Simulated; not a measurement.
**What strain does to KO3I (R3m)**

A 5-atom cell of KO3I (R3m) from a materials database, relaxed with r2SCAN. Space group R3m (No. 160), trigonal; a = 6.239 Å, c = 7.948 Å in the conventional setting, 17.86 Å³ an atom. K is surrounded by 9 O at 2.94–3.17 Å; I is surrounded by 3 O at 1.82 Å; O is surrounded by 1 I at 1.82 Å and 3 K at 2.94–3.17 Å.

The axes x, y and z are those of this cell:
```
K I O
1.0
     3.11968    1.80115    2.64933
    -3.11968    1.80115    2.64933
     0.00000   -3.60230    2.64933
K I O
1 1 3
Direct
  0.50211 0.50211 0.50211
  0.00630 0.00630 0.00630
  0.60148 0.04667 0.04667
  0.04667 0.04667 0.60148
  0.04667 0.60148 0.04667
```

Unstrained: With PBE the gap is 2.598 eV and direct, at T. r2SCAN gives a direct gap of 2.929 eV at T. The HSE06 gap is direct at T: 3.639 eV. Meshes: PBE 6×6×6, r2SCAN 6×6×6, HSE06 4×4×4. Strains are changes of length per length. After each strain the atoms were relaxed again with r2SCAN in this cell and within any symmetry left, so distortions that break it or need a larger cell weren't tested; points keep the names that they have in the unstrained zone. Calculated for a static, non-magnetic cell.

Changes of the least gap in eV (an overlap counts as a negative gap):
```csv
strain,volume change (%),space group,PBE,r2SCAN,HSE06,"energy rise, r2SCAN (meV/atom)"
uniaxial -1.35 % along x,-1.4,Cm,-0.101,-0.106,-0.115,0.6
isotropic +3.83 % on every length,+11.9,R3m,+0.519,+0.543,+0.609,16.2
"epitaxial -2.59 % in the xy plane, free normal strain +3.59 %",-1.7,R3m,-0.284,-0.299,-0.310,3.9
```

Uniaxial -1.35 % along x, other directions held. HSE06: the gap goes from 3.639 to 3.524 eV (-0.115 eV). Stress change with r2SCAN, compression positive: xx +0.77, yy +0.29, zz +0.28, yz +0.07 GPa.

Isotropic +3.83 % on every length. HSE06: the gap goes from 3.639 to 4.248 eV (+0.609 eV). Stress change with r2SCAN, compression positive: xx -2.42, yy -2.42, zz -1.50 GPa. For HSE06, dE_g/d ln V = 5.4 eV over this step.

Epitaxial -2.59 % in the xy plane, free normal strain +3.59 %. HSE06: the gap goes from 3.639 to 3.329 eV (-0.310 eV). Stress change with r2SCAN, compression positive: xx +1.40, yy +1.40, zz +0.04 GPa.

Spin-orbit coupling is left out, which matters wherever the heavy atoms make up the band edges.

The meshes of the hybrids are coarse, so their gaps aren't converged to the digits shown.

Wall times with 5 atoms in the input: PBE single point (4 runs), 2.8 to 5.4 s each; r2SCAN single point (4 runs), 7 to 14 s each; HSE06 single point (4 runs), 52 to 71 s each. They ran on 4 threads of Arm Neoverse V1. Launch command: `dft run input.yaml --threads 4 --pin off --max-ram 4608MiB --backend cpu --events-out ev --progress --plain --runs-dir out`. The times give a sense of scale, and aren't a controlled comparison. The hosts were shared, so the times are rough. The program was a development build.
